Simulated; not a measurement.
The system is K2Se.

```
CELL_PARAMETERS angstrom
0.00000 3.83800 3.83800
3.83800 0.00000 3.83800
3.83800 3.83800 0.00000
ATOMIC_POSITIONS crystal
Se 0.00000 0.00000 0.00000
K 0.75000 0.75000 0.75000
K 0.25000 0.25000 0.25000
```

Base run:

```yaml
Program: an electronic-structure code
Functional: HSE06
Potentials_or_basis: built-in PAW
Cutoff: "420 eV (not typed: the program's choice for these potentials)"
k_mesh: 4 × 4 × 4
Occupations: fermi-dirac, width 0.05 eV
Spin: no spin polarisation
```

Its results: band gap on the k mesh 3.01 eV, indirect (least direct gap 3.13 eV); pressure 0.2 GPa.

Question: The run is repeated on the same cell with these changes: functional from HSE06 to PBE0. What comes out?

Answer: Band gap on the k mesh 3.69 eV, indirect (least direct gap 3.81 eV); pressure 0.2 GPa.

Caveats: the PAW data sets come from PBE, with cores solved anew for the run's functional, which leaves a small shift of forces and pressure; the thresholds are loose for stress.

Wall time of the runs with 3 atoms in the input: HSE06 band structure, 31 s; PBE0 band structure, 33 s. They ran on one NVIDIA H100 GPU, with 2 threads of AMD EPYC 7R13 (Zen 3). The times give a sense of scale, and aren't a controlled comparison. The hosts were shared with other jobs. The program was a development build.
